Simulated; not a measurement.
# Spin-resolved density of states of GdTlTe₂ (R-3m)

Geometry: a structure from the Materials Project; nothing is relaxed.

Functional, mesh and filling: PBE, 7×7×7 k mesh, Fermi–Dirac smearing of 0.05 eV. LAPW is all-electron LAPW. Site moments are integrated in spheres about the atoms. DFT+U (Dudarev's form): U = 3.0 eV on Gd f.

The run was typed so:

```yaml
crystal:
  lattice:
    - [2.2461994078, 1.2968438328, 8.1286502263]
    - [-2.2461994078, 1.2968438328, 8.1286502263]
    - [0.0, -2.5936876655, 8.1286502263]
  atoms:
    - { symbol: Gd, position: [0.0, 0.0, 0.0], spin: -7.0 }
    - { symbol: Tl, position: [0.5, 0.5, 0.5] }
    - { symbol: Te, position: [0.7384081, 0.7384081, 0.7384081] }
    - { symbol: Te, position: [0.2615919, 0.2615919, 0.2615919] }
magnetization:
  spin_polarized: true
kpoints:
  mp_grid: { grid: [7, 7, 7] }
scf:
  occupations: { method: fermi_dirac, width: 0.05 }
hamiltonian:
  xc: pbe
  pseudopotentials: { kind: all_electron, lapw: { basis_error: 0.001 } }
  hubbard: { sites: [{ species: Gd, l: f, u_eff: 3 }] }
output:
  forces: true
  stress: true
  eigenvalues: true
  hubbard: { sites: [{ species: Gd, l: f }] }
  populations: true
  dos: { projected: true, de: 0.1, e_range: [-10, 8] }
```

Command: `dft run input.yaml --threads 2 --pin off --max-ram 6144MiB --backend cpu --events-out ev --progress --plain --runs-dir out`

Question: Give the density of states by spin, smoothed by a Gaussian of 0.15 eV.

Answer: 
```tsv
E − E_F (eV)	majority (states/eV/cell)	minority (states/eV/cell)
-7.00	0.61	0.00
-6.75	0.04	0.04
-6.50	0.46	0.52
-6.25	2.05	2.08
-6.00	1.36	1.28
-5.75	0.08	0.08
-5.50	0.00	0.00
-5.25	0.00	0.00
-5.00	0.00	0.00
-4.75	0.00	0.00
-4.50	0.04	0.01
-4.25	0.35	0.19
-4.00	1.25	0.90
-3.75	1.68	1.67
-3.50	1.77	1.75
-3.25	1.69	1.78
-3.00	1.90	1.79
-2.75	2.67	2.17
-2.50	3.35	3.28
-2.25	2.44	3.14
-2.00	2.29	2.63
-1.75	1.92	2.13
-1.50	1.36	1.49
-1.25	0.79	0.72
-1.00	0.33	0.24
-0.75	0.13	0.09
-0.50	0.04	0.02
-0.25	0.01	0.00
0.00	0.01	0.00
0.25	0.13	0.02
0.50	0.64	1.62
0.75	1.45	13.86
1.00	1.75	12.01
1.25	2.03	2.19
1.50	2.13	2.54
1.75	2.35	2.28
2.00	3.01	2.06
2.25	3.24	2.84
2.50	3.11	2.94
2.75	2.52	2.27
3.00	1.38	3.33
3.25	0.27	3.33
3.50	0.18	0.67
3.75	0.91	0.08
4.00	1.78	0.32
4.25	1.79	1.02
4.50	1.87	1.58
```
Site moments (μB): Gd1 -7.06, Tl2 0.01, Te3 0.04, Te4 0.04. Cell moment -7.00 μB.

Löwdin populations of d and f shells (filled inner shells left out):

```csv
shell,up,down
Gd1 5d,0.88,1.04
Gd1 4f,0.06,7.00
```

Further occupied bands lie below the window, the nearest with its top at -7.3 eV.

Spin–orbit coupling is left out although heavy atoms are present. With open f shells a run can end in a state that isn't the lowest. The magnetic state is the one that this cell and start allow. It needn't be the compound's measured order, which may need a larger cell or be absent.

The run behind this (4 atoms in its input) took 90 s on 2 threads of Intel Xeon Platinum 8259CL (Skylake/Cascade Lake), with a peak memory of 1.3 GiB. The host was shared, so the time is rough. The program was a development build.
